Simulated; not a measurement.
TiSe2:

```
Se Ti
1.0
     3.53600    0.00000    0.00000
    -1.76800    3.06227    0.00000
     0.00000    0.00000    6.00400
Se Ti
2 1
Direct
  0.66667 0.33333 0.74480
  0.33333 0.66667 0.25520
  0.00000 0.00000 0.00000
```

- Program: an electronic-structure code
- Task: relaxation of cell and atoms
- Functional: revPBE
- Potentials or basis: built-in PAW
- Cutoff: 420 eV (not typed: the program's choice for these potentials)
- k mesh: 9 × 9 × 5
- Occupations: fermi-dirac, width 0.05 eV
- Spin: no spin polarisation

At the start: volume 21.67 Å³/atom.

How do energy, volume and symmetry change on relaxing?

It ends after 19 steps and the volume is 31.40 Å³/atom (+44.9 %); space group P-3m1 (No. 164, to 0.05 Å).

The path:
```
step  energy change (eV)  largest force (eV/Å)  volume (Å³)
   1              0.0000                0.1286        65.01
   2             -0.0597                0.0995        71.09
   3             -0.0904                0.0494        73.49
   4             -0.1042                0.0507        76.23
   5             -0.1054                0.0205        77.41
   6             -0.1055                0.0011        77.39
   7             -0.1164                0.0006        77.39
   8             -0.1249                0.0000        79.80
   9             -0.1325                0.0354        83.02
  10             -0.1358                0.0111        85.95
  11             -0.1359                0.0002        86.73
  12             -0.1388                0.0002        86.73
  13             -0.1403                0.0019        88.42
  14             -0.1419                0.0371        91.61
  15             -0.1421                0.0236        94.78
  16             -0.1422                0.0054        94.32
  17             -0.1423                0.0027        94.06
  18             -0.1423                0.0001        94.20
  19             -0.1431                0.0003        94.20
```

Final structure:
```
Se Ti
1.0
     3.57486    0.00000    0.00000
    -1.78743    3.09592    0.00000
     0.00000    0.00000    8.51126
Se Ti
2 1
Direct
  0.66667 0.33333 0.81815
  0.33333 0.66667 0.18185
  0.00000 0.00000 0.00000
```

Caveat: the volume moved by over 15 %; the plane-wave basis is chosen anew once the cell has moved, so the energies of steps on either side of that aren't comparable; this functional lacks dispersion, which binds the layers, so the pressure and a relaxed spacing across them are unreliable, and here the layers came unbound; the volume moved by +45 % from the deposited cell, more than functionals usually miss; the PAW data sets come from PBE, with cores solved anew for the run's functional, which leaves a small shift of forces and pressure.

Cost: the revPBE cell relaxation behind this (3 atoms in its input) needed 3.4 min of wall time on 2 threads of Intel Xeon at 2.5 GHz (Skylake/Cascade Lake), with a peak memory of 0.47 GiB. Command: `dft run input.yaml --threads 2 --pin off --max-ram 5632MiB --backend cpu --events-out ev --progress --plain --runs-dir out`. The host was shared, and the program was a development build.
